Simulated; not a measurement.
NaF (Villiaumite):

```
Na F
1.0
     0.00000    2.32000    2.32000
     2.32000    0.00000    2.32000
     2.32000    2.32000    0.00000
Na F
1 1
Direct
  0.00000 0.00000 0.00000
  0.50000 0.50000 0.50000
```

Base run:

```yaml
Program: an electronic-structure code
Functional: PBE
Potentials_or_basis: all-electron LAPW, scalar-relativistic
Cutoff: 261 eV
Density_cutoff: 1046 eV
Basis_error_allowed: 0.001 eV/atom
k_mesh: 10 × 10 × 10
Occupations: gaussian, width 0.1 eV
Spin: no spin polarisation
```

Its results: band gap on the k mesh 6.29 eV, direct; pressure 1.9 GPa.

Q: After a change of settings the same cell gave: band gap on the k mesh 6.15 eV, direct; pressure -0.3 GPa. Which change was it?
A. functional from PBE to r2SCAN; occupations from gaussian, width 0.1 eV to fermi-dirac, width 0.05 eV
B. functional from PBE to LDA; occupations from gaussian, width 0.1 eV to fermi-dirac, width 0.05 eV
C. functional from PBE to PBEsol; occupations from gaussian, width 0.1 eV to gaussian, width 0.05 eV

A: C.

Not every run made on this cell is shown here.

Time and hardware: 4 timed runs behind this (inputs of 2 atoms) needed 4.1 to 7.9 s of wall time each, on one thread of Arm Neoverse V1 or Intel Xeon Platinum 8259CL (Skylake/Cascade Lake). The hosts were shared with other jobs. The program was a development build.
